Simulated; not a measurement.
FeNi: frozen-core PAW against all-electron methods

```xyz
2
Lattice="2.5117 0.0000 0.0000 0.0000 2.5117 0.0000 0.0000 0.0000 3.5519" Properties=species:S:1:pos:R:3 pbc="T T T"
Fe    0.0000    0.0000    0.0000
Ni    1.2559    1.2559    1.7759
```

Atoms are numbered in the order listed.

Conventional cell: a = 2.512 Å, b = 2.512 Å, c = 3.552 Å, α = 90.00°, β = 90.00°, γ = 90.00°. Around Fe (atom 1) lie 8 Ni at 2.51 Å and 4 Fe at 2.51 Å. Around Ni (atom 2) lie 8 Fe at 2.51 Å and 4 Ni at 2.51 Å.

The cell comes from COD entry 9010017, which wasn't checked; take it as a given geometry. The listed cell was then made from it by scaling, straining or moving an atom.

The magnetic state is the one reached from the start moments; no search over orders was made, so it needn't be the ground state.

Levels of theory: DFT, PBE, PAW with the program's default frozen-core files, scalar-relativistic; DFT, PBE, all-electron LAPW, scalar-relativistic.

For PAW: a Γ-centred 16×16×11 k mesh, Fermi–Dirac smearing of 0.05 eV, cutoff 420 eV, spin-polarised from start moments Fe1 3, Ni2 1.5 μB. LAPW targets a basis error of 0.5 meV/atom. The runs share mesh, smearing and spin set-up. Plane-wave (PAW) pressures include the program's estimate of the Pulay term.

Stress and pressure are positive in compression.

The change that made this cell: volume scaled by 0.975.

```tsv
quantity	PAW	LAPW
pressure (GPa)	1.97	?
stress xx (GPa)	1.57	?
stress zz (GPa)	2.77	?
moment of the cell (μB)	3.252	3.252
```

Task: Give the missing entry: row "pressure (GPa)", column "LAPW".

Result: 1.92.

Task: What belongs in the row "stress zz (GPa)", column "LAPW"?

Result: 2.72.

Task: Give the missing entry: row "stress xx (GPa)", column "LAPW".

Result: 1.51.

Cost: of two timed runs behind this (inputs of 2 atoms), the shorter took 28 s of wall time and the longer 3.3 min, on one thread (processor not recorded). The program was a development build.
